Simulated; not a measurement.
Wires are cut from relaxed bulk ZnS (F-43m, 20.16 Å³/atom, gap on the mesh 2.02 eV); atoms and period are relaxed, and energies count from that bulk.

All numbers below come from DFT PBE, scalar-relativistic, plane waves, PAW.

Cutoff 420 eV, Gaussian smearing of 0.05 eV, energies at zero smearing, symmetry of each start kept, collinear spin where a moment is listed.

```csv
start,atoms,k mesh,excess energy (eV per host atom),line energy (eV/Å),period (Å),gap on the mesh (eV),size of the moment (μB per cell)
"[111] wire, 18 host atoms a period*",18,1×1×4,0.365,0.692,9.483,1.96,0.00
"[111] wire, 24 host atoms a period*",24,1×1×4,0.356,0.921,9.274,1.50,0.00
```

* ends far from its start.

Each run keeps its start's symmetry and one magnetic start, so lower states can exist.

Run times: of two of the runs behind this (PBE cell relaxation), the shorter took 7 s of wall time and the longer 20 min, on 2 to 4 threads of Arm Neoverse V1. Shared machines; development build.
